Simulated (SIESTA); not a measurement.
NbRu under changes of volume

One of the cells (15.210 Å³/atom); the others are scaled copies at fixed shape and fractional positions:

```
Ru Nb
1.0
     3.00000    0.00000    0.00000
     0.00000    3.00000    0.00000
     0.00000    0.00000    3.38000
Ru Nb
1 1
Direct
  0.50000 0.50000 0.50000
  0.00000 0.00000 0.00000
```

```yaml
Program: SIESTA 5.4.2
Functional: LDA
Potentials_or_basis: PseudoDojo 0.4 standard (LDA files)
Basis: DZP (energy shift 0.003 Ry; two zetas on semicore shells)
Grid_cutoff: 800 Ry
Energy_shift: 0.003 Ry
k_mesh: 9 × 9 × 8
Occupations: fermi-dirac, width 0.05 eV
Spin: no spin polarisation
```

```csv
volume (Å³/atom),energy over the lowest point (meV/atom),pressure (GPa)
14.297,68.79,22.5
14.602,33.26,15.2
14.906,10.84,8.7
15.210,0.13,2.8
15.514,0.00,-2.5
15.818,?,?
16.123,27.40,-11.6
```

What does the run at 15.818 Å³/atom give?

Energy over the lowest point 9.40 meV/atom; pressure -7.3 GPa.

Worked out: A Birch-Murnaghan fit of order 3 (a polynomial in V^(-2/3)) to the other rows has its minimum at 15.37 Å³/atom with B0 = V·E''(V) = 266 GPa and B' = 4.2 at fixed shape and positions, which overstates the stiffness. It gives 9.36 meV/atom at 15.818 Å³/atom, against the run's 9.40, and -dE/dV = -7.3 GPa, against -7.3.

Energies are extrapolated to zero smearing.

Caveats: the basis of atomic orbitals isn't converged, which shifts pressures, moduli and gaps.

Run times: 7 timed runs behind this (LDA single point; inputs of 2 atoms) took 1.9 to 2.1 min of wall time each (median 2 min), on one thread of Arm Neoverse V1. Launch command of the longest: `siesta NbRu.fdf > NbRu.out 2>&1`. The hosts were shared with other jobs.
